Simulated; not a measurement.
Crystal: InAs.

```
In As
1.0
     4.31140    0.00000    0.00000
    -2.15570    3.73378    0.00000
     0.00000    0.00000    7.08879
In As
2 2
Direct
  0.33333 0.66667 0.00059
  0.66667 0.33333 0.50059
  0.33333 0.66667 0.37491
  0.66667 0.33333 0.87491
```

Measurements of this composition are mostly on another form, of space group No. 216.

```yaml
Program: an electronic-structure code
Task: relaxation of cell and atoms
Functional: PBEsol
Dispersion: D4
Potentials_or_basis: built-in PAW
Cutoff: "420 eV (not typed: the program's choice for these potentials)"
k_mesh: 7 × 7 × 4
Occupations: fermi-dirac, width 0.05 eV
Spin: no spin polarisation
```

At the start: volume 28.53 Å³/atom.

Q: Where does the relaxation end?

A: It ends after 5 steps and the volume is 27.66 Å³/atom (-3.0 %); space group P6_3mc (No. 186, to 0.05 Å).

The path:
```csv
step,energy change (eV),largest force (eV/Å),volume (Å³)
1,0.0000,0.0020,114.11
2,-0.0146,0.0013,108.89
3,-0.0195,0.0001,110.74
4,-0.0195,0.0002,110.64
5,-0.0189,0.0002,110.64
```

Final structure:
```
In As
1.0
     4.26807    0.00000    0.00000
    -2.13404    3.69626    0.00000
     0.00000    0.00000    7.01325
In As
2 2
Cartesian
  0.0000 2.4642 0.0044
  2.1340 1.2321 3.5110
  0.0000 2.4642 2.6291
  2.1340 1.2321 6.1357
```

Caveat: the plane-wave basis is chosen anew once the cell has moved, so the energies of steps on either side of that aren't comparable; the PAW data sets come from PBE, with cores solved anew for the run's functional, which leaves a small shift of forces and pressure.

Cost: the PBEsol+D4 cell relaxation behind this (4 atoms in its input) took 18 s (wall time) on 2 threads of Arm Neoverse V1, with a peak memory of 0.39 GiB. Launch command: `dft run input.yaml --threads 2 --pin off --max-ram 5120MiB --backend cpu --events-out ev --progress --plain --runs-dir out`. The host was shared, and the program was a development build.
